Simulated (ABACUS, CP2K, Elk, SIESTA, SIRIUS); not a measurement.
# Cost and result for the bulk modulus of GaP

**What was measured.** The bulk modulus of GaP (F-43m) is reported as 87.5 GPa (arxiv:1709.06667). The runs below try to reproduce it.

It takes space group F-43m (No. 216, cubic). Conventional cell: a = 5.451 Å, b = 5.451 Å, c = 5.451 Å, α = 90.00°, β = 90.00°, γ = 90.00°. Ga (site symmetry -43m) is surrounded by 4 P at 2.36 Å. P (site symmetry -43m) has 4 Ga at 2.36 Å as nearest neighbours.

| rung | level | program and potentials | cutoff (eV) | k mesh | smearing | core time | chip | bulk modulus (GPa) | miss | notes |
| --- | --- | --- | --- | --- | --- | --- | --- | --- | --- | --- |
| GGA | PBE | ABACUS, PseudoDojo NC SR 0.4.1 PBE standard, plane waves | 1102 | 8 × 8 × 8 | fermi-dirac 0.05 | - | Intel Xeon 6975P-C Granite Rapids | 76.8 | -12.2 % | - |
| GGA | PBEsol | SIRIUS, all-electron FP-LAPW, apw+lo standard | - | 8 × 8 × 8 | fermi-dirac 0.05 | - | Intel Xeon 6975P-C Granite Rapids | 85.2 | -2.6 % | - |
| GGA | PBEsol | CP2K, POTENTIAL_UZH Ga GTH-PBE-q13, P GTH-PBE-q5; TZVP-MOLOPT-PBE-GTH basis | - | 8 × 8 × 8 | fermi-dirac 0.01 | - | Arm Neoverse V1 | 83.6 | -4.5 % | atomic basis; potentials made for PBE |
| GGA | B86bPBE | ABACUS, GBRV ultrasoft 1.5 PBE, plane waves | 544 | 6 × 6 × 6 | fermi-dirac 0.05 | - | Intel Xeon Platinum 8488C Sapphire Rapids | 74.2 | -15.2 % | potentials made for PBE; fit through 4 volumes |
| LDA | LDA | SIESTA, files PseudoDojo sr-lda-0.4.1-standard, DZP (energy shift 0.003 Ry; two zetas on semicore shells) | - | 8 × 8 × 8 | fermi-dirac 0.05 | 7.4 min | Arm Neoverse V1 | 88.7 | +1.4 % | atomic basis |
| GGA | PBEsol | SIESTA, files PseudoDojo sr-pbesol-0.4.1-standard, DZP (energy shift 0.003 Ry; two zetas on semicore shells) | - | 8 × 8 × 8 | fermi-dirac 0.05 | 10 min | Intel Xeon Platinum 8488C Sapphire Rapids | 84.9 | -3.0 % | atomic basis |
| LDA | LDA | Elk, all-electron APW+lo, large basis | - | 8 × 8 × 8 | fermi-dirac 0.05 | - | Intel Xeon Skylake/Cascade Lake | 90.0 | +2.9 % | - |

Times are single runs on shared hosts and different chips, so they are rough; meshes, cutoffs and the tasks' sizes weigh on the time. Task: equation of state. All rows: no spin polarisation. Smearing widths are in eV. The cell comes from a database and isn't always the measured one. Meshes differ between rows, which moves values too. Meshes are those of the run's cell of 2 atoms unless a note names another. Misses use the values as printed. Runs on faulty files, with rough fits or with known faults for this quantity aren't shown. No row holds spin-orbit coupling.

By rung: LDA 90.0; GGA 74.2 to 85.2; LDA in atomic bases 88.7; GGA in atomic bases 83.6 to 84.9 (GPa). Measured: 87.5 GPa (arxiv:1709.06667). Closest, coarse meshes and atomic bases left aside, is PBEsol with SIRIUS, all-electron FP-LAPW, apw+lo standard (-2.6 %), and PBE misses by -12.2 % on plain settings. The runs are for a static lattice, while measurements hold temperature and zero-point motion.
